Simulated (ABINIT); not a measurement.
Write the native input for ABINIT 10.8.3 (patched build) that does the following.

```yaml
Task: equation of state
Functional: PBEsol
Potentials_or_basis: JTH PAW PBE v2.0
Cutoff: 408 eV
k_mesh: 8 × 8 × 8
Occupations: fermi-dirac, width 0.05 eV
Spin: no spin polarisation
Fine-grid_cutoff: 816.342 eV
Exchange_and_correlation_inside_the_PAW_spheres: full angular mesh (pawxcdev 0, this build's default; the released program takes 1)
```

Crystal: AlAs.

```
CELL_PARAMETERS angstrom
0.00000 2.83040 2.83040
2.83040 0.00000 2.83040
2.83040 2.83040 0.00000
ATOMIC_POSITIONS crystal
As 0.75000 0.75000 0.75000
Al 0.00000 0.00000 0.00000
```

These files were run (other wordings do the same):

run.abi

```
# Datasets: one volume each
ndtset 7
getwfk -1
scalecart1 3*0.9795861087
scalecart2 3*0.9864848297
scalecart3 3*0.9932883884
scalecart4 3*1.0000000000
scalecart5 3*1.0066227096
scalecart6 3*1.0131594038
scalecart7 3*1.0196128224

# Pseudopotentials
pp_dirpath "./"
pseudos "As.GGA_PBE-JTH.xml, Al.GGA_PBE-JTH.xml"

# Structure
acell 4.0027900669 4.0027900669 4.0027900669 Angstrom
rprim
     0.0000000000     0.7071067812     0.7071067812
     0.7071067812     0.0000000000     0.7071067812
     0.7071067812     0.7071067812     0.0000000000
ntypat 2
znucl 33 13
natom 2
typat 1 2
xred
     0.7500000000     0.7500000000     0.7500000000
     0.0000000000     0.0000000000     0.0000000000

# Plane-wave basis
ecut 15.0
pawecutdg 30.0

# k points
kptopt 1
ngkpt 8 8 8
nshiftk 1
shiftk 0.0 0.0 0.0

# Exchange and correlation
ixc -116133

# Bands and occupations
nband 13
occopt 3
tsmear 0.00183747

# SCF cycle
nstep 100
tolvrs 1.0e-9

# Output
iomode 3
prtwf 1
prtden 0
prteig 0
prtebands 0
enunit 2
```

Potentials or basis: JTH PAW PBE v2.0.

Run with:

```bash
$ abinit run.abi > log 2>&1
```

It gave:

```json
{
  "Equilibrium volume": "22.88 Å³/atom",
  "Bulk modulus": "72 GPa",
  "Pressure derivative of the bulk modulus": "4.4"
}
```

Caveat: pressures at fixed basis lie under the slope of the energies; the PAW data sets were made with another functional, which shifts forces and pressure a little.

Run time: 86 s on 1 thread of Arm Neoverse V1 (shared host), peak memory 0.13 GiB.
